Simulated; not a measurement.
**CdAg: levels with and without spin–orbit coupling**

```
Cd Ag
1.0
     3.33000    0.00000    0.00000
     0.00000    3.33000    0.00000
     0.00000    0.00000    3.33000
Cd Ag
1 1
Direct
  0.50000 0.50000 0.50000
  0.00000 0.00000 0.00000
```

Atom numbers follow the list: Cd1, Ag2.

The cell is COD entry 9008796, as deposited and not checked against the literature; nothing was relaxed.

All numbers are computed: DFT, PBE, all-electron LAPW, scalar-relativistic; DFT, PBE, all-electron LAPW, Dirac equation with spin-orbit coupling.

Numerical set-up: a Γ-centred 10×10×10 k mesh, Fermi–Dirac smearing of 0.03 eV, basis error target 0.25 meV/atom, no spin polarisation.

Levels between -8 and 4 eV, each run counted from its own valence-band top where it has a gap, else its Fermi level. Scalar levels are listed once for both spins; with the coupling every spinor state is counted. Levels near the edges of the range can cross them.

Task: At Γ (0.000, 0.000, 0.000) the scalar-relativistic levels are -5.27 (×2), -4.38 (×3). What are they with spin–orbit coupling?

Result: -5.33 (×4), -4.44 (×4), -4.14 (×2).

Task: At M (0.500, 0.500, 0.000) the scalar-relativistic levels are -6.03, -4.99, -4.48 (×2), -4.13, -1.49 (×2), 1.36, 1.82. What are they with spin–orbit coupling?

Result: -6.05 (×2), -5.10 (×2), -4.46 (×2), -4.45 (×2), -4.05 (×2), -1.52 (×2), -1.49 (×2), 1.37 (×2), 1.83 (×2).

Task: At X (0.000, 0.500, 0.000) the scalar-relativistic levels are -6.06, -5.51, -5.04 (×2), -4.75, -4.55, -2.93. What are they with spin–orbit coupling?

Result: -6.09 (×2), -5.61 (×2), -5.16 (×2), -4.92 (×2), -4.74 (×2), -4.47 (×2), -2.90 (×2).

Timing: of two timed runs behind this (inputs of 2 atoms), the shorter took 31 s of wall time and the longer 5.1 min, on one thread (processor not recorded). The program was a development build.
